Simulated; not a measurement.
## HgF₂: input, output and frames of a trajectory

All numbers below come from DFT PBE+D3(BJ), scalar-relativistic, plane waves, PAW. Cutoff 420 eV, shifted (0.5, 0.5, 0.5 steps) 2×2×2 k-points, Fermi–Dirac smearing of 0.039 eV. The mesh is coarse. Spin–orbit coupling is left out, which can shift energies with elements as heavy as these. No spin polarisation.

18 atoms, starting at 1.01 times the perfect crystal's volume (space group Fm-3m, the cell as given, not relaxed at this level); Langevin thermostat at 450 K (friction 0.005 fs⁻¹), fixed cell; 35 steps of 2 fs. The run is short and not equilibrated.

The run converged.

It took 3 min on 4 threads of Arm Neoverse N1, on a shared host, peak memory 0.92 GiB.

Command:
```bash
dft run input.yaml --threads 4 --pin off --max-ram 5120MiB --backend cpu --events-out ev --progress --plain --runs-dir out
```

Input:
```yaml
crystal:
  lattice:
    - [-5.5584054508, -2.7792027254, -2.7792027254]
    - [-2.7792027254, -5.5584054508, 2.7792027254]
    - [-5.5584054508, 2.7792027254, 2.7792027254]
  atoms:
    - { symbol: Hg, position: [0.6666666667, 0.6666666667, 0.0] }
    - { symbol: Hg, position: [0.3333333333, 0.3333333333, 0.0] }
    - { symbol: Hg, position: [0.0, 0.0, 0.0] }
    - { symbol: Hg, position: [0.8333333333, 0.3333333333, 0.5] }
    - { symbol: Hg, position: [0.5, 1.0, 0.5] }
    - { symbol: Hg, position: [0.1666666667, 0.6666666667, 0.5] }
    - { symbol: F, position: [0.2916666667, 0.6666666667, 0.125] }
    - { symbol: F, position: [0.9583333333, 0.3333333333, 0.125] }
    - { symbol: F, position: [0.625, 0.0, 0.125] }
    - { symbol: F, position: [0.4583333333, 0.3333333333, 0.625] }
    - { symbol: F, position: [0.125, 1.0, 0.625] }
    - { symbol: F, position: [0.7916666667, 0.6666666667, 0.625] }
    - { symbol: F, position: [0.5416666667, 0.6666666667, 0.375] }
    - { symbol: F, position: [0.2083333333, 0.3333333333, 0.375] }
    - { symbol: F, position: [0.875, 0.0, 0.375] }
    - { symbol: F, position: [0.7083333333, 0.3333333333, 0.875] }
    - { symbol: F, position: [0.375, 0.0, 0.875] }
    - { symbol: F, position: [0.0416666667, 0.6666666667, 0.875] }
basis:
  ecutwfc: 420
kpoints:
  mp_grid: { grid: [2, 2, 2], shift: [0.5, 0.5, 0.5] }
hamiltonian:
  xc: pbe
  dispersion: d3bj
scf:
  occupations: { method: fermi_dirac, width: 0.0388 }
  lower_state_search: "off"
  convergence: { dr2_threshold: 1.0e-07 }
output:
  forces: true
  stress: true
md:
  timestep: 2.0
  n_steps: 35
  ensemble: nvt_langevin
  temperature: 450.0
  initial_velocities: maxwell_boltzmann
  seed: 68917
  friction: 0.005
```

Output (its end):
```
...
SCF converged after 7 iterations
Free energy (F): -92574.977152 eV
Harris-Foulkes:  -92574.977152 eV  (|F-HF|=1.42e-8)
Internal energy: -92574.977152 eV  (E = F + TS)
E sigma→0 (E₀):  -92574.977152 eV
Fermi energy:    7.893093 eV
--- Per-component energies (eV) ---
  E_band       = -2941.063135
  E_kinetic    = 6081.243712
  E_local      = -23166.459267  (includes V_loc(G=0)·N_el)
  E_nonlocal   = 1347.570448
  E_hartree    = 9503.458975
  E_xc         = -2262.832606
  E_vxc        = -2778.376664  (∫ρ·V_xc dr)
  E_paw        = -62074.502827  (= ΣΔE_a)
  E_vpaw       = -3431.992352  (= ΣTr[D̂ρ^β])
  E_aug_tail   = 0.030351  (compensation charges beyond the density's cutoff)
  E_ewald      = -22000.516799
  E_disp       = -2.969141  (pairwise vdW)
  E_smearing   = -0.000000  (= −TS)
  E_closure    = -0.000000  (closes the sum)
  Σ components = -92574.977152   (vs F -92574.977152, Δ=0.00e0)
--- Forces (eV/Å), atoms counted from 1 ---
  atom   1  Hg     0.14941166    -0.30698413     0.37336728
  atom   2  Hg    -0.44281046    -0.68596770    -0.14967589
  atom   3  Hg     0.98059687     0.06118345     0.02029032
  atom   4  Hg     0.08889246     0.22330065    -0.13193145
  atom   5  Hg     0.13850161     0.25057506     0.09886032
  atom   6  Hg    -0.59505607    -0.25216499     0.00958961
  atom   7  F     -0.17000872     0.60204987    -0.22859152
  atom   8  F     -0.42540418     0.39062089     0.30124765
  atom   9  F      0.13623833    -0.08379753     0.21942883
  atom  10  F     -0.08452137    -0.33976507     0.23929651
  atom  11  F      0.43731445    -0.54185682    -0.66891603
  atom  12  F      0.41671278     0.56897828    -0.06952815
  atom  13  F     -0.32654678     0.62199514    -0.10491361
  atom  14  F      0.03759273     0.29690874     0.31782941
  atom  15  F     -0.80247493    -0.42053860     0.19658735
  atom  16  F      0.26349838    -0.04328091     0.10443912
  atom  17  F      0.21221325    -0.30470069     0.17232047
  atom  18  F     -0.01413680    -0.03657151    -0.69974361
  max |Σ_I F_I| component: 4.34e-5 eV/Å
--- Stress (GPa, compression-positive) ---
        4.098037      -0.101234       0.314008
       -0.101234       4.134934      -0.397208
        0.314008      -0.397208       4.786125
  P = ⅓ Tr σ = 4.3397 GPa (43.397 kbar)
--- MD trajectory: 35 steps, t = 0.0 → 70.0 fs ---
  final state: T = 419.1 K   F+E_penalty+E_count = -92574.97715248 eV   E_kin = 0.975105 eV
```

Frames along the run (Å, eV/Å; dE is the potential energy from the first frame):

```xyz
18
Lattice="-5.558 -2.779 -2.779 -2.779 -5.558 2.779 -5.558 2.779 2.779" Properties=species:S:1:pos:R:3:forces:R:3 pbc="T T T" time_fs=0.00 dE_eV=0.0000 T_K=425
Hg   -5.558   -5.558    0.000    0.000    0.000    0.000
Hg   -2.779   -2.779    0.000    0.000    0.000    0.000
Hg    0.000    0.000    0.000    0.000    0.000    0.000
Hg   -8.338   -2.779    0.000    0.000    0.000    0.000
Hg   -8.338   -5.558    2.779    0.000    0.000    0.000
Hg   -5.558   -2.779    2.779    0.000    0.000    0.000
F    -4.169   -4.169    1.390   -0.001    0.003   -0.003
F    -6.948   -4.169   -1.390   -0.001    0.003   -0.003
F    -4.169   -1.390   -1.390   -0.001    0.003   -0.003
F    -6.948   -1.390    1.390   -0.001    0.003   -0.003
F    -6.948   -4.169    4.169   -0.001    0.003   -0.003
F    -9.727   -4.169    1.390   -0.001    0.003   -0.003
F    -6.948   -4.169    1.390    0.001   -0.003    0.003
F    -4.169   -1.390    1.390    0.001   -0.003    0.003
F    -6.948   -1.390   -1.390    0.001   -0.003    0.003
F    -9.727   -1.390    1.390    0.001   -0.003    0.003
F    -6.948    1.390    1.390    0.001   -0.003    0.003
F    -6.948   -1.390    4.169    0.001   -0.003    0.003
18
Lattice="-5.558 -2.779 -2.779 -2.779 -5.558 2.779 -5.558 2.779 2.779" Properties=species:S:1:pos:R:3:forces:R:3 pbc="T T T" time_fs=6.00 dE_eV=0.0646 T_K=461
Hg   -5.562   -5.560   -0.009    0.014    0.063   -0.001
Hg   -2.771   -2.782    0.001   -0.018    0.097   -0.003
Hg   -0.014    0.003   -0.006    0.092    0.010    0.078
Hg   -8.338   -2.775    0.007   -0.002   -0.042    0.126
Hg   -8.335   -5.561    2.775   -0.029   -0.039    0.144
Hg   -5.551   -2.777    2.777    0.016   -0.092    0.109
F    -4.159   -4.139    1.370    0.003   -0.130    0.082
F    -6.994   -4.140   -1.404    0.291   -0.179    0.059
F    -4.167   -1.350   -1.383   -0.046   -0.156   -0.112
F    -6.933   -1.415    1.401   -0.013    0.174   -0.091
F    -6.998   -4.205    4.207    0.035    0.212    0.002
F    -9.711   -4.197    1.379   -0.060    0.057    0.156
F    -6.923   -4.142    1.449    0.000   -0.155   -0.209
F    -4.164   -1.369    1.449   -0.006   -0.089   -0.272
F    -6.979   -1.410   -1.356    0.156    0.063   -0.192
F    -9.674   -1.413    1.429   -0.305    0.105   -0.045
F    -6.947    1.389    1.400   -0.108    0.025   -0.056
F    -6.932   -1.411    4.146   -0.020    0.077    0.225
18
Lattice="-5.558 -2.779 -2.779 -2.779 -5.558 2.779 -5.558 2.779 2.779" Properties=species:S:1:pos:R:3:forces:R:3 pbc="T T T" time_fs=12.00 dE_eV=0.2394 T_K=345
Hg   -5.566   -5.559   -0.017    0.061    0.107    0.013
Hg   -2.761   -2.784    0.001   -0.019    0.187    0.019
Hg   -0.025    0.004   -0.009    0.124    0.036    0.107
Hg   -8.338   -2.771    0.016   -0.027   -0.098    0.294
Hg   -8.332   -5.566    2.773   -0.068   -0.082    0.271
Hg   -5.545   -2.774    2.777    0.109   -0.144    0.242
F    -4.149   -4.116    1.358   -0.008   -0.246    0.148
F    -7.033   -4.111   -1.412    0.539   -0.370    0.062
F    -4.167   -1.316   -1.384   -0.069   -0.268   -0.181
F    -6.924   -1.443    1.417    0.002    0.350   -0.172
F    -7.042   -4.240    4.248    0.029    0.413    0.012
F    -9.694   -4.225    1.370   -0.123    0.103    0.288
F    -6.904   -4.116    1.516   -0.022   -0.332   -0.411
F    -4.159   -1.345    1.503   -0.052   -0.214   -0.526
F    -7.011   -1.432   -1.311    0.342    0.205   -0.422
F    -9.623   -1.424    1.461   -0.584    0.129   -0.042
F    -6.949    1.379    1.407   -0.203    0.082   -0.104
F    -6.922   -1.423    4.134   -0.032    0.141    0.402
18
Lattice="-5.558 -2.779 -2.779 -2.779 -5.558 2.779 -5.558 2.779 2.779" Properties=species:S:1:pos:R:3:forces:R:3 pbc="T T T" time_fs=20.00 dE_eV=0.5118 T_K=242
Hg   -5.570   -5.556   -0.027    0.126    0.115    0.038
Hg   -2.747   -2.785   -0.002    0.000    0.280    0.073
Hg   -0.039    0.003   -0.009    0.116    0.088    0.098
Hg   -8.336   -2.769    0.031   -0.150   -0.177    0.525
Hg   -8.327   -5.575    2.777   -0.081   -0.126    0.355
Hg   -5.538   -2.770    2.776    0.252   -0.080    0.458
F    -4.158   -4.102    1.336    0.062   -0.337    0.280
F    -7.066   -4.087   -1.413    0.728   -0.526   -0.018
F    -4.150   -1.281   -1.384   -0.148   -0.360   -0.214
F    -6.921   -1.460    1.427    0.025    0.487   -0.204
F    -7.095   -4.274    4.296    0.063    0.577    0.085
F    -9.672   -4.260    1.367   -0.182    0.142    0.333
F    -6.881   -4.084    1.599   -0.177   -0.551   -0.621
F    -4.159   -1.327    1.560   -0.073   -0.300   -0.759
F    -7.049   -1.454   -1.258    0.587    0.371   -0.707
F    -9.581   -1.436    1.513   -0.800    0.099   -0.170
F    -6.947    1.368    1.393   -0.306    0.147   -0.058
F    -6.918   -1.423    4.138   -0.041    0.153    0.505
18
Lattice="-5.558 -2.779 -2.779 -2.779 -5.558 2.779 -5.558 2.779 2.779" Properties=species:S:1:pos:R:3:forces:R:3 pbc="T T T" time_fs=26.00 dE_eV=0.6664 T_K=202
Hg   -5.572   -5.553   -0.036    0.152    0.099    0.069
Hg   -2.736   -2.782   -0.008    0.005    0.277    0.102
Hg   -0.050    0.002   -0.011    0.101    0.123    0.077
Hg   -8.338   -2.769    0.040   -0.246   -0.247    0.653
Hg   -8.321   -5.582    2.779   -0.091   -0.181    0.377
Hg   -5.532   -2.770    2.775    0.360   -0.023    0.601
F    -4.161   -4.106    1.329    0.122   -0.341    0.338
F    -7.083   -4.085   -1.414    0.788   -0.553   -0.054
F    -4.135   -1.262   -1.385   -0.213   -0.414   -0.211
F    -6.911   -1.468    1.429   -0.041    0.530   -0.214
F    -7.135   -4.297    4.327    0.135    0.647    0.171
F    -9.662   -4.292    1.374   -0.173    0.221    0.253
F    -6.864   -4.076    1.650   -0.312   -0.639   -0.754
F    -4.163   -1.327    1.582   -0.023   -0.300   -0.820
F    -7.069   -1.467   -1.231    0.695    0.427   -0.844
F    -9.571   -1.439    1.544   -0.823    0.060   -0.283
F    -6.949    1.365    1.370   -0.361    0.169    0.024
F    -6.911   -1.420    4.142   -0.075    0.147    0.516
18
Lattice="-5.558 -2.779 -2.779 -2.779 -5.558 2.779 -5.558 2.779 2.779" Properties=species:S:1:pos:R:3:forces:R:3 pbc="T T T" time_fs=32.00 dE_eV=0.7303 T_K=211
Hg   -5.573   -5.551   -0.045    0.173    0.081    0.091
Hg   -2.726   -2.777   -0.015   -0.012    0.230    0.113
Hg   -0.065    0.004   -0.011    0.126    0.137    0.060
Hg   -8.339   -2.771    0.050   -0.323   -0.295    0.672
Hg   -8.315   -5.588    2.784   -0.066   -0.244    0.348
Hg   -5.524   -2.770    2.774    0.419   -0.002    0.684
F    -4.153   -4.129    1.326    0.136   -0.268    0.382
F    -7.087   -4.097   -1.411    0.768   -0.484   -0.051
F    -4.123   -1.254   -1.396   -0.287   -0.450   -0.148
F    -6.897   -1.473    1.436   -0.131    0.511   -0.234
F    -7.177   -4.314    4.355    0.269    0.640    0.253
F    -9.659   -4.315    1.383   -0.132    0.293    0.107
F    -6.847   -4.085    1.688   -0.386   -0.624   -0.825
F    -4.164   -1.336    1.582    0.074   -0.264   -0.792
F    -7.075   -1.473   -1.212    0.687    0.392   -0.893
F    -9.569   -1.437    1.563   -0.779    0.038   -0.362
F    -6.952    1.360    1.336   -0.419    0.176    0.139
F    -6.899   -1.419    4.152   -0.116    0.131    0.456
18
Lattice="-5.558 -2.779 -2.779 -2.779 -5.558 2.779 -5.558 2.779 2.779" Properties=species:S:1:pos:R:3:forces:R:3 pbc="T T T" time_fs=38.00 dE_eV=0.7114 T_K=239
Hg   -5.575   -5.550   -0.050    0.182    0.048    0.115
Hg   -2.717   -2.771   -0.022   -0.058    0.110    0.098
Hg   -0.083    0.003   -0.007    0.172    0.162    0.054
Hg   -8.339   -2.775    0.061   -0.355   -0.310    0.626
Hg   -8.308   -5.596    2.791   -0.018   -0.246    0.309
Hg   -5.513   -2.770    2.777    0.413   -0.035    0.707
F    -4.142   -4.161    1.326    0.146   -0.136    0.413
F    -7.079   -4.122   -1.403    0.673   -0.349   -0.026
F    -4.116   -1.256   -1.412   -0.356   -0.470   -0.039
F    -6.881   -1.474    1.444   -0.241    0.465   -0.232
F    -7.205   -4.315    4.389    0.368    0.534    0.250
F    -9.657   -4.331    1.393   -0.053    0.345   -0.061
F    -6.829   -4.105    1.713   -0.412   -0.541   -0.816
F    -4.163   -1.351    1.564    0.186   -0.202   -0.719
F    -7.071   -1.471   -1.196    0.606    0.277   -0.884
F    -9.581   -1.441    1.573   -0.639    0.072   -0.387
F    -6.959    1.355    1.301   -0.433    0.145    0.261
F    -6.884   -1.427    4.168   -0.182    0.131    0.332
18
Lattice="-5.558 -2.779 -2.779 -2.779 -5.558 2.779 -5.558 2.779 2.779" Properties=species:S:1:pos:R:3:forces:R:3 pbc="T T T" time_fs=44.00 dE_eV=0.6309 T_K=281
Hg   -5.578   -5.549   -0.053    0.165    0.001    0.162
Hg   -2.709   -2.763   -0.028   -0.144   -0.035    0.063
Hg   -0.102    0.002   -0.002    0.239    0.204    0.072
Hg   -8.341   -2.783    0.072   -0.300   -0.266    0.490
Hg   -8.300   -5.601    2.800    0.013   -0.206    0.267
Hg   -5.501   -2.770    2.781    0.302   -0.085    0.633
F    -4.134   -4.192    1.333    0.153    0.018    0.395
F    -7.056   -4.153   -1.402    0.514   -0.173    0.047
F    -4.121   -1.262   -1.422   -0.373   -0.486    0.045
F    -6.871   -1.468    1.446   -0.297    0.358   -0.181
F    -7.225   -4.309    4.421    0.449    0.379    0.187
F    -9.659   -4.344    1.392    0.045    0.384   -0.182
F    -6.810   -4.134    1.723   -0.385   -0.353   -0.737
F    -4.153   -1.368    1.531    0.262   -0.146   -0.599
F    -7.056   -1.469   -1.193    0.433    0.097   -0.785
F    -9.599   -1.448    1.578   -0.452    0.132   -0.367
F    -6.971    1.355    1.270   -0.394    0.078    0.332
F    -6.870   -1.434    4.190   -0.230    0.099    0.159
18
Lattice="-5.558 -2.779 -2.779 -2.779 -5.558 2.779 -5.558 2.779 2.779" Properties=species:S:1:pos:R:3:forces:R:3 pbc="T T T" time_fs=50.00 dE_eV=0.5319 T_K=388
Hg   -5.579   -5.548   -0.055    0.139   -0.057    0.227
Hg   -2.701   -2.754   -0.035   -0.264   -0.175    0.021
Hg   -0.123    0.001    0.007    0.327    0.270    0.111
Hg   -8.343   -2.789    0.086   -0.190   -0.170    0.279
Hg   -8.294   -5.607    2.811    0.052   -0.105    0.237
Hg   -5.487   -2.773    2.788    0.069   -0.135    0.467
F    -4.130   -4.219    1.343    0.135    0.172    0.337
F    -7.028   -4.190   -1.402    0.319    0.055    0.146
F    -4.138   -1.277   -1.431   -0.336   -0.478    0.119
F    -6.871   -1.453    1.439   -0.279    0.171   -0.068
F    -7.237   -4.293    4.458    0.521    0.157    0.032
F    -9.661   -4.348    1.381    0.147    0.425   -0.223
F    -6.795   -4.175    1.722   -0.308   -0.056   -0.586
F    -4.139   -1.390    1.488    0.300   -0.069   -0.436
F    -7.020   -1.451   -1.200    0.143   -0.173   -0.624
F    -9.620   -1.447    1.573   -0.259    0.167   -0.302
F    -6.991    1.364    1.246   -0.287   -0.019    0.342
F    -6.863   -1.437    4.220   -0.229    0.021   -0.080
18
Lattice="-5.558 -2.779 -2.779 -2.779 -5.558 2.779 -5.558 2.779 2.779" Properties=species:S:1:pos:R:3:forces:R:3 pbc="T T T" time_fs=58.00 dE_eV=0.4923 T_K=499
Hg   -5.581   -5.548   -0.056    0.130   -0.171    0.315
Hg   -2.689   -2.740   -0.044   -0.399   -0.366   -0.031
Hg   -0.154    0.003    0.020    0.516    0.301    0.139
Hg   -8.348   -2.800    0.105   -0.072   -0.015    0.040
Hg   -8.283   -5.614    2.825    0.112    0.084    0.202
Hg   -5.466   -2.779    2.797   -0.284   -0.198    0.213
F    -4.124   -4.241    1.375    0.058    0.336    0.158
F    -6.971   -4.238   -1.404   -0.003    0.295    0.254
F    -4.170   -1.314   -1.434   -0.206   -0.374    0.152
F    -6.878   -1.424    1.407   -0.219   -0.112    0.134
F    -7.226   -4.262    4.511    0.534   -0.180   -0.263
F    -9.670   -4.353    1.357    0.316    0.542   -0.188
F    -6.774   -4.235    1.708   -0.268    0.315   -0.374
F    -4.113   -1.428    1.418    0.306    0.074   -0.138
F    -6.964   -1.421   -1.227   -0.263   -0.476   -0.375
F    -9.653   -1.428    1.565   -0.018    0.108   -0.155
F    -7.022    1.376    1.224   -0.063   -0.126    0.291
F    -6.863   -1.450    4.251   -0.175   -0.038   -0.373
18
Lattice="-5.558 -2.779 -2.779 -2.779 -5.558 2.779 -5.558 2.779 2.779" Properties=species:S:1:pos:R:3:forces:R:3 pbc="T T T" time_fs=64.00 dE_eV=0.5699 T_K=512
Hg   -5.582   -5.553   -0.057    0.114   -0.264    0.362
Hg   -2.683   -2.728   -0.051   -0.445   -0.515   -0.076
Hg   -0.180    0.003    0.029    0.714    0.245    0.119
Hg   -8.355   -2.807    0.120    0.005    0.101   -0.066
Hg   -8.273   -5.619    2.837    0.142    0.178    0.153
Hg   -5.451   -2.783    2.800   -0.483   -0.237    0.072
F    -4.119   -4.249    1.403   -0.054    0.462   -0.007
F    -6.924   -4.271   -1.407   -0.233    0.377    0.303
F    -4.206   -1.351   -1.438   -0.051   -0.229    0.178
F    -6.889   -1.397    1.387   -0.147   -0.277    0.219
F    -7.208   -4.243    4.553    0.519   -0.406   -0.486
F    -9.667   -4.356    1.339    0.389    0.597   -0.141
F    -6.763   -4.275    1.691   -0.272    0.521   -0.227
F    -4.079   -1.458    1.364    0.193    0.192    0.112
F    -6.923   -1.412   -1.259   -0.543   -0.521   -0.123
F    -9.678   -1.410    1.566    0.148    0.025   -0.049
F    -7.042    1.390    1.215    0.082   -0.204    0.218
F    -6.867   -1.473    4.270   -0.079   -0.045   -0.562
18
Lattice="-5.558 -2.779 -2.779 -2.779 -5.558 2.779 -5.558 2.779 2.779" Properties=species:S:1:pos:R:3:forces:R:3 pbc="T T T" time_fs=70.00 dE_eV=0.7133 T_K=419
Hg   -5.586   -5.560   -0.055    0.149   -0.307    0.373
Hg   -2.679   -2.714   -0.056   -0.443   -0.686   -0.150
Hg   -0.205    0.002    0.040    0.981    0.061    0.020
Hg   -8.362   -2.816    0.136    0.089    0.223   -0.132
Hg   -8.261   -5.624    2.849    0.139    0.251    0.099
Hg   -5.439   -2.787    2.804   -0.595   -0.252    0.010
F    -4.113   -4.254    1.437   -0.170    0.602   -0.229
F    -6.886   -4.295   -1.402   -0.425    0.391    0.301
F    -4.247   -1.385   -1.439    0.136   -0.084    0.219
F    -6.898   -1.381    1.376   -0.085   -0.340    0.239
F    -7.180   -4.226    4.587    0.437   -0.542   -0.669
F    -9.657   -4.349    1.325    0.417    0.569   -0.070
F    -6.749   -4.305    1.674   -0.327    0.622   -0.105
F    -4.040   -1.479    1.325    0.038    0.297    0.318
F    -6.888   -1.408   -1.296   -0.802   -0.421    0.197
F    -9.695   -1.395    1.563    0.263   -0.043    0.104
F    -7.059    1.407    1.207    0.212   -0.305    0.172
F    -6.862   -1.497    4.283   -0.014   -0.037   -0.700
```